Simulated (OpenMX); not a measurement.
# Ti4Ag3 in OpenMX: reference runs

Aim: a first look at Ti4Ag3 with PBE, on the cell as given.

Program: OpenMX 3.8.5. These are calculated values, not measurements. Logs are shortened: lines on timing, memory, paths and dates and some standing lists are left out, and cuts for length are marked.

**1. The cell of the first run**

The cell holds a slab with vacuum, 7 atoms: a = 2.902 Å, b = 2.902 Å, c = 27.231 Å, α = 90.00°, β = 90.00°, γ = 90.00°.

**2. Single point, PBE (the (0 0 1) slab of TiAg, cut from the database cell, not relaxed)**

Input file Ti4Ag3.dat:

```
System.CurrrentDirectory             ./
System.Name                          Ti4Ag3
DATA.PATH                            ./DFT_DATA13
level.of.stdout                      1
level.of.fileout                     1
Species.Number                       3
<Definition.of.Atomic.Species
  Ti  Ti7.0-s3p2d2           Ti_PBE13
  Ag  Ag7.0-s3p2d2           Ag_PBE13
  E   H7.0-s2p1              E
Definition.of.Atomic.Species>

Atoms.Number                         9
Atoms.SpeciesAndCoordinates.Unit     FRAC
<Atoms.SpeciesAndCoordinates
    1  Ti    0.5000000000    0.5000000000    0.2754213947   6.000  6.000
    2  Ag    0.0000000000    0.0000000000    0.3502809298   8.500  8.500
    3  Ti    0.5000000000    0.5000000000    0.4251404649   6.000  6.000
    4  Ag    0.0000000000    0.0000000000    0.5000000000   8.500  8.500
    5  Ti    0.5000000000    0.5000000000    0.5748595351   6.000  6.000
    6  Ag    0.0000000000    0.0000000000    0.6497190702   8.500  8.500
    7  Ti    0.5000000000    0.5000000000    0.7245786053   6.000  6.000
    8  E     0.5000000000    0.5000000000    0.8053688811   0.000  0.000
    9  E     0.5000000000    0.5000000000    0.1946311189   0.000  0.000
Atoms.SpeciesAndCoordinates>

Atoms.UnitVectors.Unit               Ang
<Atoms.UnitVectors
     2.9020000000    0.0000000000    0.0000000000
     0.0000000000    2.9020000000    0.0000000000
     0.0000000000    0.0000000000   27.2310000000
Atoms.UnitVectors>

scf.XcType                           GGA-PBE
scf.SpinPolarization                 off
scf.ElectronicTemperature            580.226
scf.energycutoff                     400.0
scf.maxIter                          100
scf.EigenvalueSolver                 band
scf.Kgrid                            9 9 1
scf.Mixing.Type                      rmm-diisk
scf.Init.Mixing.Weight               0.05
scf.Min.Mixing.Weight                0.001
scf.Max.Mixing.Weight                0.3
scf.Mixing.History                   25
scf.Mixing.StartPulay                8
scf.criterion                        1.0e-8
MD.Type                              nomd
```

Potentials or basis: OpenMX 2013 PBE set, Ti7.0-s3p2d2, Ag7.0-s3p2d2, grid cutoff 400 Ry.

Command:

```sh
> openmx Ti4Ag3.dat -nt 1 > Ti4Ag3.std
```

Ti4Ag3.out:

```text
Required cutoff energy (Ryd) for 3D-grids = 400.0000
      Used cutoff energy (Ryd) for 3D-grids = 402.0160, 402.0160, 391.2595
  Num. of grids of a-, b-, and c-axes = 35, 35, 324

  Num.Grid1.    35
  Num.Grid2.    35
  Num.Grid3.   324

  Cell_Volume =   1547.586432605608 (Bohr^3)
  GridVol     =      0.003899184763 (Bohr^3)
  Cell vectors (bohr) of the grid cell (gtv)
    gtv_a =  0.156685280539,  0.000000000000,  0.000000000000
    gtv_b =  0.000000000000,  0.156685280539,  0.000000000000
    gtv_c =  0.000000000000,  0.000000000000,  0.158824470355
    |gtv_a| =  0.156685280539
    |gtv_b| =  0.156685280539
    |gtv_c| =  0.158824470355

***********************************************************

***********************************************************
                  SCF history at MD= 1
***********************************************************

   SCF=   1  NormRD=  1.000000000000  Uele= -104.336212133320
   SCF=   2  NormRD=  7.138136715043  Uele= -103.887275245770
   SCF=   3  NormRD=  7.048390675051  Uele= -103.898775307732
   SCF=   4  NormRD=  3.448325295353  Uele= -104.364015708562
   SCF=   5  NormRD=  2.762462943483  Uele= -104.704203769017
   SCF=   6  NormRD=  1.878546772343  Uele= -105.310556266597
   SCF=   7  NormRD=  2.867505576257  Uele= -106.174212648072
   SCF=   8  NormRD=  2.104688147775  Uele= -106.040715386108
   SCF=   9  NormRD=  1.919263234370  Uele= -106.584056032449
   SCF=  10  NormRD=  0.229878016404  Uele= -106.449273346792
[... 10 lines left out ...]
   SCF=  21  NormRD=  0.002187895646  Uele= -105.948496503928
   SCF=  22  NormRD=  0.000644096507  Uele= -105.948469619920
   SCF=  23  NormRD=  0.000698022714  Uele= -105.948435167461
   SCF=  24  NormRD=  0.000114822389  Uele= -105.948418341823
   SCF=  25  NormRD=  0.000023121841  Uele= -105.948400746448
   SCF=  26  NormRD=  0.000005022784  Uele= -105.948394587580
   SCF=  27  NormRD=  0.000001031550  Uele= -105.948395169537
   SCF=  28  NormRD=  0.000000349456  Uele= -105.948395159193
   SCF=  29  NormRD=  0.000000242193  Uele= -105.948395119940
   SCF=  30  NormRD=  0.000000066660  Uele= -105.948395114008

***********************************************************
        Total energy (Hartree) at MD = 1
***********************************************************

  Uele.       -105.948395114008

  Ukin.        244.901736220722
  UH0.       -5937.499958332757
  UH1.           0.057756744399
  Una.        -247.327754272055
  Unl.         -14.008648927291
  Uxc0.        -41.057721365279
  Uxc1.        -41.057721365279
  Ucore.      5456.528001195614
  Uhub.          0.000000000000
  Ucs.           0.000000000000
  Uzs.           0.000000000000
  Uzo.           0.000000000000
  Uef.           0.000000000000
  UvdW           0.000000000000
  Utot.       -579.464310101925

  Note:
[... 19 lines left out ...]
  (see also PRB 72, 045121(2005) for the energy contributions)

  Chemical potential (Hartree)      -0.162928494380

***********************************************************
           Eigenvalues (Hartree) of SCF KS-eq.
***********************************************************

   Chemical Potential (Hatree) =  -0.16292849437982
   Number of States            =  98.99999999999991
   Eigenvalues
              Up-spin           Down-spin

   kloop=0
   k1=  -0.44444 k2=  -0.44445 k3=   0.00000

    1   -2.26154415572283  -2.26154415572283
    2   -2.26154357253621  -2.26154357253621
    3   -2.25806152647955  -2.25806152647955
    4   -2.25790774222568  -2.25790774222568
    5   -2.21879551075688  -2.21879551075688
    6   -2.21876473854815  -2.21876473854815
[... 50 lines left out ...]
   57   -0.07528502653552  -0.07528502653552
   58   -0.07520772171194  -0.07520772171194
   [... 85 higher levels ...]

   kloop=1
   k1=  -0.44444 k2=  -0.33333 k3=   0.00000

    1   -2.26177073933122  -2.26177073933122
    2   -2.26177024789879  -2.26177024789879
    3   -2.25828995557858  -2.25828995557858
    4   -2.25817649812960  -2.25817649812960
    5   -2.21872518057660  -2.21872518057660
    6   -2.21867922844597  -2.21867922844597
[... 50 lines left out ...]
   57   -0.10398417215886  -0.10398417215886
   58   -0.09384750959181  -0.09384750959181
   [... 85 higher levels ...]

   [... 38 further k-points ...]

   kloop=40
   k1=   0.00000 k2=  -0.00000 k3=   0.00000

    1   -2.26456021975721  -2.26456021975721
    2   -2.26455959568837  -2.26455959568837
    3   -2.26123673852869  -2.26123673852869
    4   -2.26117712427529  -2.26117712427529
    5   -2.21877158601349  -2.21877158601349
    6   -2.21877022839463  -2.21877022839463
[... 50 lines left out ...]
   57   -0.10418286758936  -0.10418286758936
   58   -0.10024871038897  -0.10024871038897
   [... 85 higher levels ...]

***********************************************************
                   Mulliken populations
***********************************************************

  Total spin moment (muB)   0.000000000

                    Up spin      Down spin     Sum           Diff
      1   Ti      6.018338856  6.018338856  12.036677711   0.000000000
      2   Ag      8.410431478  8.410431478  16.820862956   0.000000000
      3   Ti      6.088314449  6.088314449  12.176628898   0.000000000
      4   Ag      8.410614832  8.410614832  16.821229664   0.000000000
      5   Ti      6.088314449  6.088314449  12.176628898   0.000000000
      6   Ag      8.410431477  8.410431477  16.820862953   0.000000000
      7   Ti      6.018338850  6.018338850  12.036677701   0.000000000
      8    E      0.027607805  0.027607805   0.055215609   0.000000000
      9    E      0.027607805  0.027607805   0.055215610   0.000000000

 Sum of MulP: up   =    49.50000 down          =    49.50000
              total=    99.00000 ideal(neutral)=    99.00000

  Decomposed Mulliken populations

    1   Ti          Up spin      Down spin     Sum           Diff
            multiple
  s           0    0.992905686  0.992905686   1.985811373   0.000000000
   sum over m      0.992905686  0.992905686   1.985811373   0.000000000
  s           1    0.378766920  0.378766920   0.757533839   0.000000000
   sum over m      0.378766920  0.378766920   0.757533839   0.000000000
  s           2    0.000551166  0.000551166   0.001102333   0.000000000
   sum over m      0.000551166  0.000551166   0.001102333   0.000000000
   sum over m+mul  1.372223772  1.372223772   2.744447545   0.000000000
  px          0    0.986948046  0.986948046   1.973896092   0.000000000
  py          0    0.986948143  0.986948143   1.973896285   0.000000000
  pz          0    0.992771631  0.992771631   1.985543263   0.000000000
   sum over m      2.966667820  2.966667820   5.933335640   0.000000000
  px          1    0.100622871  0.100622871   0.201245741   0.000000000
  py          1    0.100623254  0.100623254   0.201246507   0.000000000
  pz          1    0.111925535  0.111925535   0.223851070   0.000000000
   sum over m      0.313171659  0.313171659   0.626343319   0.000000000
   sum over m+mul  3.279839479  3.279839479   6.559678959   0.000000000
  d3z^2-r^2   0    0.143663948  0.143663948   0.287327897   0.000000000
  dx^2-y^2    0    0.349798173  0.349798173   0.699596347   0.000000000
  dxy         0    0.286324703  0.286324703   0.572649406   0.000000000
  dxz         0    0.305361935  0.305361935   0.610723869   0.000000000
  dyz         0    0.305364192  0.305364192   0.610728384   0.000000000
   sum over m      1.390512951  1.390512951   2.781025903   0.000000000
  d3z^2-r^2   1   -0.000349357 -0.000349357  -0.000698714   0.000000000
  dx^2-y^2    1    0.002083295  0.002083295   0.004166591   0.000000000
  dxy         1   -0.009986691 -0.009986691  -0.019973383   0.000000000
  dxz         1   -0.007992267 -0.007992267  -0.015984534   0.000000000
  dyz         1   -0.007992327 -0.007992327  -0.015984655   0.000000000
   sum over m     -0.024237348 -0.024237348  -0.048474695   0.000000000
   sum over m+mul  1.366275604  1.366275604   2.732551207   0.000000000

    2   Ag          Up spin      Down spin     Sum           Diff
            multiple
  s           0    0.396674230  0.396674230   0.793348459   0.000000000
   sum over m      0.396674230  0.396674230   0.793348459   0.000000000
  s           1    0.002728744  0.002728744   0.005457489   0.000000000
   sum over m      0.002728744  0.002728744   0.005457489   0.000000000
  s           2    0.002637534  0.002637534   0.005275069   0.000000000
   sum over m      0.002637534  0.002637534   0.005275069   0.000000000
   sum over m+mul  0.402040508  0.402040508   0.804081017   0.000000000
  px          0    0.998427487  0.998427487   1.996854973   0.000000000
  py          0    0.998427486  0.998427486   1.996854973   0.000000000
  pz          0    0.998233454  0.998233454   1.996466907   0.000000000
   sum over m      2.995088426  2.995088426   5.990176853   0.000000000
  px          1    0.076661906  0.076661906   0.153323812   0.000000000
  py          1    0.076662513  0.076662513   0.153325027   0.000000000
  pz          1    0.073724042  0.073724042   0.147448083   0.000000000
   sum over m      0.227048461  0.227048461   0.454096922   0.000000000
   sum over m+mul  3.222136888  3.222136888   6.444273775   0.000000000
  d3z^2-r^2   0    0.962035680  0.962035680   1.924071361   0.000000000
  dx^2-y^2    0    0.959758071  0.959758071   1.919516142   0.000000000
  dxy         0    0.958716313  0.958716313   1.917432626   0.000000000
  dxz         0    0.943129422  0.943129422   1.886258843   0.000000000
  dyz         0    0.943129351  0.943129351   1.886258702   0.000000000
   sum over m      4.766768837  4.766768837   9.533537675   0.000000000
[... 153 lines left out ...]
   sum over m+mul  3.279839479  3.279839479   6.559678958   0.000000000
  d3z^2-r^2   0    0.143663947  0.143663947   0.287327895   0.000000000
  dx^2-y^2    0    0.349798172  0.349798172   0.699596344   0.000000000
  dxy         0    0.286324703  0.286324703   0.572649406   0.000000000
  dxz         0    0.305361934  0.305361934   0.610723867   0.000000000
  dyz         0    0.305364191  0.305364191   0.610728382   0.000000000
   sum over m      1.390512947  1.390512947   2.781025894   0.000000000
  d3z^2-r^2   1   -0.000349357 -0.000349357  -0.000698715   0.000000000
  dx^2-y^2    1    0.002083295  0.002083295   0.004166591   0.000000000
  dxy         1   -0.009986691 -0.009986691  -0.019973383   0.000000000
  dxz         1   -0.007992267 -0.007992267  -0.015984534   0.000000000
  dyz         1   -0.007992327 -0.007992327  -0.015984655   0.000000000
   sum over m     -0.024237348 -0.024237348  -0.048474695   0.000000000
   sum over m+mul  1.366275599  1.366275599   2.732551199   0.000000000

    8    E          Up spin      Down spin     Sum           Diff
            multiple
  s           0    0.012202553  0.012202553   0.024405106   0.000000000
   sum over m      0.012202553  0.012202553   0.024405106   0.000000000
  s           1    0.006411671  0.006411671   0.012823343   0.000000000
   sum over m      0.006411671  0.006411671   0.012823343   0.000000000
   sum over m+mul  0.018614224  0.018614224   0.037228449   0.000000000
  px          0    0.005312615  0.005312615   0.010625231   0.000000000
  py          0    0.005312654  0.005312654   0.010625307   0.000000000
  pz          0   -0.001631689 -0.001631689  -0.003263378   0.000000000
   sum over m      0.008993580  0.008993580   0.017987160   0.000000000
   sum over m+mul  0.008993580  0.008993580   0.017987160   0.000000000

    9    E          Up spin      Down spin     Sum           Diff
            multiple
  s           0    0.012202553  0.012202553   0.024405106   0.000000000
   sum over m      0.012202553  0.012202553   0.024405106   0.000000000
  s           1    0.006411671  0.006411671   0.012823343   0.000000000
   sum over m      0.006411671  0.006411671   0.012823343   0.000000000
   sum over m+mul  0.018614225  0.018614225   0.037228449   0.000000000
  px          0    0.005312615  0.005312615   0.010625231   0.000000000
  py          0    0.005312654  0.005312654   0.010625307   0.000000000
  pz          0   -0.001631689 -0.001631689  -0.003263378   0.000000000
   sum over m      0.008993580  0.008993580   0.017987161   0.000000000
   sum over m+mul  0.008993580  0.008993580   0.017987161   0.000000000

***********************************************************
       xyz-coordinates (Ang) and forces (Hartree/Bohr)
***********************************************************

<coordinates.forces
  9
    1    Ti     1.45100   1.45100   7.50000   0.000000000030  0.000000000000 -0.001093013498
    2    Ag     0.00000   0.00000   9.53850  -0.000000000001  0.000000000000 -0.000556526197
    3    Ti     1.45100   1.45100  11.57700   0.000000000007  0.000000000000 -0.000999789692
    4    Ag     0.00000   0.00000  13.61550  -0.000000000000  0.000000000000 -0.000000000168
    5    Ti     1.45100   1.45100  15.65400   0.000000000007  0.000000000000  0.000999790138
    6    Ag     0.00000   0.00000  17.69250  -0.000000000001  0.000000000000  0.000556526224
    7    Ti     1.45100   1.45100  19.73100   0.000000000030 -0.000000000000  0.001093013352
    8     E     1.45100   1.45100  21.93100  -0.000000000035  0.000000000000  0.000548798892
    9     E     1.45100   1.45100   5.30000  -0.000000000035 -0.000000000000 -0.000548798894
coordinates.forces>

***********************************************************
       Fractional coordinates of the final structure
***********************************************************

     1     Ti     0.50000000000000   0.50000000000000   0.27542139470000
     2     Ag     0.00000000000000   0.00000000000000   0.35028092980000
     3     Ti     0.50000000000000   0.50000000000000   0.42514046490000
     4     Ag     0.00000000000000   0.00000000000000   0.50000000000000
     5     Ti     0.50000000000000   0.50000000000000   0.57485953510000
     6     Ag     0.00000000000000   0.00000000000000   0.64971907020000
     7     Ti     0.50000000000000   0.50000000000000   0.72457860530000
     8      E     0.50000000000000   0.50000000000000   0.80536888110000
     9      E     0.50000000000000   0.50000000000000   0.19463111890000
```

It took 6.8 min on 1 thread of Arm Neoverse V1, shared host; peak memory 1.9 GiB.

What came out:

- Free energy: -15768.1445 eV
- Largest force: 0.056 eV/Å
- Band gap on the k mesh: none (metal or under the smearing width)
- Work function: 3.73 eV

Forces in eV/Å, atoms in the order of the input:
```
Ti   0.000  0.000 -0.056
Ag   0.000  0.000 -0.029
Ti   0.000  0.000 -0.051
Ag   0.000  0.000  0.000
Ti   0.000  0.000  0.051
Ag   0.000  0.000  0.029
Ti   0.000  0.000  0.056
```

Levels at points of the mesh, in eV from the Fermi level:
| k point | band 46 | band 47 | band 48 | band 49 | band 50 | band 51 | band 52 | band 53 | band 54 | band 55 |
| --- | --- | --- | --- | --- | --- | --- | --- | --- | --- | --- |
| (0.00, 0.00, 0.00) | -1.32 | -0.80 | -0.75 | -0.66 | -0.56 | -0.41 | 0.07 | 0.08 | 0.92 | 1.31 |

Caveat: the basis of atomic orbitals isn't converged, which shifts pressures, moduli and gaps.
